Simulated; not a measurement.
BaSnS3: do the settings matter for the field gradients?

Cell: a Materials Project structure (computed, not necessarily an observed phase), taken as it stands.

Space group Pnma (No. 62); a = 8.6085, b = 3.9602, c = 14.6978 Å.

| site | Wyckoff | site symmetry | x | y | z |
| --- | --- | --- | --- | --- | --- |
| Ba | 4c | .m. | 0.0765 | 0.7500 | 0.1739 |
| Sn | 4c | .m. | 0.1672 | 0.2500 | 0.4436 |
| S9 | 4c | .m. | 0.1633 | 0.2500 | 0.0023 |
| S11 | 4c | .m. | 0.5275 | 0.2500 | 0.9002 |
| S14 | 4c | .m. | 0.7874 | 0.2500 | 0.2079 |

One atom of each set is listed.

Reference run. The numbers come from a DFT calculation (PBE, plane waves and PAW, scalar-relativistic, 420 eV cutoff, Γ-centred 4×7×2 k-points, Fermi–Dirac smearing 0.02 eV).

Problem. The input is changed as follows: `basis.ecutwfc`: not typed → 25.7 Ry; `scf.convergence.dr2_threshold`: not typed → 1e-08. What happens to V_zz (10²¹ V/m²) and η?

Solution. 

| site | V_zz reference | η reference | V_zz changed | η changed |
| --- | --- | --- | --- | --- |
| Ba | -7.59 | 0.20 | -7.60 | 0.21 |
| Sn | -8.82 | 0.50 | -8.81 | 0.50 |
| S9 | -10.84 | 0.81 | -10.85 | 0.81 |
| S11 | -5.81 | 0.11 | -5.81 | 0.11 |
| S14 | 13.17 | 0.33 | 13.18 | 0.33 |

No V_zz moves by more than 0.01. SCF iterations: 7 and 8. New warnings: cutoff below recommended, stress scf threshold loose. In the changed run the cutoff of 350 eV lies below the one recommended for these PAW files, yet the gradients stay close to the reference.

On the reference run: The largest force is 0.3 eV/Å, so the atoms aren't at the calculated equilibrium and relaxing them would move these values. Without spin–orbit coupling (the program notes it for Ba and Sn) the gradients can shift by some per cent, and by up to a factor of two, as the program warns.

Of two timed runs behind this (inputs of 20 atoms), the shorter took 1.8 min of wall time and the longer 2.2 min, on one thread of Arm Neoverse V1. Launch command: `dft run input.yaml --threads 1 --pin off --max-ram 2560MiB --backend cpu --events-out ev --progress --plain --runs-dir out`. The hosts were shared, and the program was a development build.
